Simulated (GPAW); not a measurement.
Write an ASE script for GPAW 26.7.0 that does the following.

```
Task                : band structure
Functional          : PBEsol
Potentials or basis : PAW data sets generated in the run's folder for this functional
Cutoff              : 600 eV
Basis               : pw
k mesh              : 7 × 7 × 7
Occupations         : fermi-dirac, width 0.05 eV
Spin                : no spin polarisation
Maxiter             : 150
Band path           : GXMGRX,MR
Band points         : 80
```

Ti3In:

```xyz
4
Lattice="4.1562 0.0000 0.0000 0.0000 4.1562 0.0000 0.0000 0.0000 4.1562" Properties=species:S:1:pos:R:3 pbc="T T T"
In    0.0000    0.0000    0.0000
Ti    2.0781    2.0781    0.0000
Ti    2.0781    0.0000    2.0781
Ti    0.0000    2.0781    2.0781
```

The cell comes from a database or a generator and needn't be the stable form of this composition.

These files were run (other wordings do the same):

run.py

```python
from ase import Atoms
from ase.dft.bandgap import bandgap
from ase.io import write
from ase.units import GPa
from gpaw import GPAW, PW, setup_paths

setup_paths.insert(0, '.')

atoms = Atoms(['In', 'Ti', 'Ti', 'Ti'],
              cell=[[4.1562282633, 0.0, 0.0],
                    [0.0, 4.1562282633, 0.0],
                    [0.0, 0.0, 4.1562282633]],
              scaled_positions=[[0.0, 0.0, 0.0],
                                [0.5, 0.5, 0.0],
                                [0.5, 0.0, 0.5],
                                [0.0, 0.5, 0.5]],
              pbc=True)

calc = GPAW(mode=PW(600),
            xc='PBEsol',
            kpts={'size': (7, 7, 7), 'gamma': True},
            occupations={'name': 'fermi-dirac', 'width': 0.05},
            nbands=44,
            convergence={'density': 1e-05, 'energy': 1e-05},
            maxiter=150,
            txt='gpaw.txt')
atoms.calc = calc
energy = atoms.get_potential_energy()
forces = atoms.get_forces()
stress = atoms.get_stress()
calc.write('gs.gpw')
write('result.traj', atoms)
print(f'Energy: {energy:.6f} eV')
print('Forces (eV/A):')
print(forces.round(4))
print('Stress (GPa):', (stress / GPa).round(3))
print('Fermi level:', round(calc.get_fermi_level(), 4), 'eV')
print(f'Gap: {bandgap(calc)[0]:.4f} eV, direct: {bandgap(calc, direct=True)[0]:.4f} eV')

path = atoms.cell.bandpath('GXMGRX,MR', npoints=80, eps=1e-4)
bs_calc = calc.fixed_density(kpts=path, symmetry='off', nbands=63,
                             convergence={'bands': 'CBM+6.0', 'eigenstates': 1e-6}, txt='bands.txt')
bs = bs_calc.band_structure()
bs.write('bs.json')
print(f'Gap on the path: {bandgap(bs_calc)[0]:.4f} eV')
```

Potentials or basis: PAW data sets generated in the run's folder for this functional, pw.

Run with:

```bash
$ gpaw-setup -f PBEsol In Ti
$ OMP_NUM_THREADS=1 python run.py
```

It gave:

| Property | Result |
| --- | --- |
| Pressure | -4.2 GPa |
| Band gap along the path | none (metal or under the smearing width) |

Caveat: spin-orbit coupling is left out, which moves the levels of the heavy elements.

Run time: 3 min on 1 thread of Arm Neoverse V1 (shared host), peak memory 0.48 GiB.
